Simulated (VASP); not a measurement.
Te2Pd (Merenskyite):

```
Te Pd
1.0
     4.04571    0.00000    0.00000
    -2.02285    3.50369    0.00000
     0.00000    0.00000    5.13763
Te Pd
2 1
Cartesian
  0.0000 2.3358 1.3429
  2.0229 1.1679 3.7947
  0.0000 0.0000 0.0000
```

The cell isn't the ideal one: a relaxed cell with its volume scaled by 0.96.

```yaml
Program: VASP 6.6.1
Task: relaxation of shape and atoms at fixed volume
Functional: PBE
Potentials_or_basis: VASP PAW PBE potentials, release 64 (Te, Pd)
Cutoff: 300 eV
k_mesh: 6 × 6 × 4
Occupations: methfessel-paxton, width 0.1 eV
Spin: no spin polarisation
```

At the start: pressure 3.7 GPa; volume 24.28 Å³/atom.

**Question.** Where does the relaxation end?

**Answer.** Over 3 steps the energy falls by 3.1 meV/atom; space group P-3m1 (No. 164, to 0.05 Å).

The path:
| step | energy change (eV) | largest force (eV/Å) | pressure (GPa) |
| --- | --- | --- | --- |
| 1 | 0.0000 | 0.2814 | 3.66 |
| 2 | -0.0067 | 0.1390 | 3.19 |
| 3 | -0.0092 | 0.0025 | 2.62 |

Final structure:
```xyz
3
Lattice="4.0636 0.0000 0.0000 -2.0318 3.5192 0.0000 0.0000 0.0000 5.0925" Properties=species:S:1:pos:R:3 pbc="T T T"
Te    0.0000    2.3461    1.3614
Te    2.0318    1.1731    3.7311
Pd    0.0000    0.0000    0.0000
```

Caveat: the cutoff is under 1.25 times the usual one of these potentials, so pressure, stress and relaxed cells hold a basis-set (Pulay) error.

Cost: the PBE relaxation behind this (3 atoms in its input) took 22 s (wall time) on one MPI rank of Intel Xeon Platinum 8488C (Sapphire Rapids). Command: `mpirun -np 1 vasp_std > vasp.out`. The host was shared with other jobs, which can slow a run.
